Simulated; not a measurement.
How far is PAW off for YAl3?

```
Y Al
1.0
     4.24003    0.00000    0.00000
     0.00000    4.24003    0.00000
     0.00000    0.00000    4.24003
Y Al
1 3
Direct
  0.00000 0.00000 0.00000
  0.00000 0.50000 0.50000
  0.50000 0.50000 0.00000
  0.50000 0.00000 0.50000
```

Atoms are numbered in the order listed.

Structure from Materials Project entry mp-11231 (possibly hypothetical), not relaxed further.

Levels of theory: DFT, r2SCAN, PAW with the program's default frozen-core files, scalar-relativistic; DFT, r2SCAN, all-electron PAW with datasets made for the crystal, scalar-relativistic; DFT, r2SCAN, all-electron LAPW, scalar-relativistic.

For PAW: a Γ-centred 8×8×8 k mesh, Fermi–Dirac smearing of 0.05 eV, cutoff 500 eV, no spin polarisation; the PAW files were made with PBE, and the program remakes their frozen cores for this functional. The crystal-made all-electron datasets (AE datasets) take a cutoff of 220 eV at this cell. LAPW targets a basis error of 0.5 meV/atom. The runs share mesh, smearing and spin set-up. Plane-wave (PAW) pressures include the program's estimate of the Pulay term.

Stress and pressure are positive in compression.

No spin–orbit coupling: at heavy atoms the gradients can be off by tens of per cent for that reason.

In a metal, gradients converge slowly with the k mesh: the values move by tens of per cent from one mesh to another, at times in sign, so only the comparison on one mesh counts.

Levels count from the Fermi level.

```json
{"quantity": "pressure (GPa)", "PAW": "0.29", "AE datasets": "0.32", "LAPW": "0.32"}
{"quantity": "highest filled level at R (eV)", "PAW": "-2.509", "AE datasets": "-2.514", "LAPW": "-2.514"}
{"quantity": "lowest empty level at R (eV)", "PAW": "1.938", "AE datasets": "1.944", "LAPW": "1.944"}
{"quantity": "highest filled level at Γ (eV)", "PAW": "-1.674", "AE datasets": "-1.679", "LAPW": "-1.679"}
{"quantity": "lowest empty level at Γ (eV)", "PAW": "1.847", "AE datasets": "1.851", "LAPW": "1.850"}
{"quantity": "field gradient Vzz at Al2 (10²¹ V/m²)", "PAW": "2.20", "AE datasets": "2.33", "LAPW": "–"}
```

PAW's pressure differs from the LAPW value by -0.04 GPa.

Timing: 3 timed runs behind this (inputs of 4 atoms) took 17 to 33 s of wall time each, on one thread (processor not recorded). Launch command: `dft run input.yaml --threads 1 --pin off --max-ram 4096MiB --backend cpu --events-out ev --progress --plain --runs-dir out`. The program was a development build.
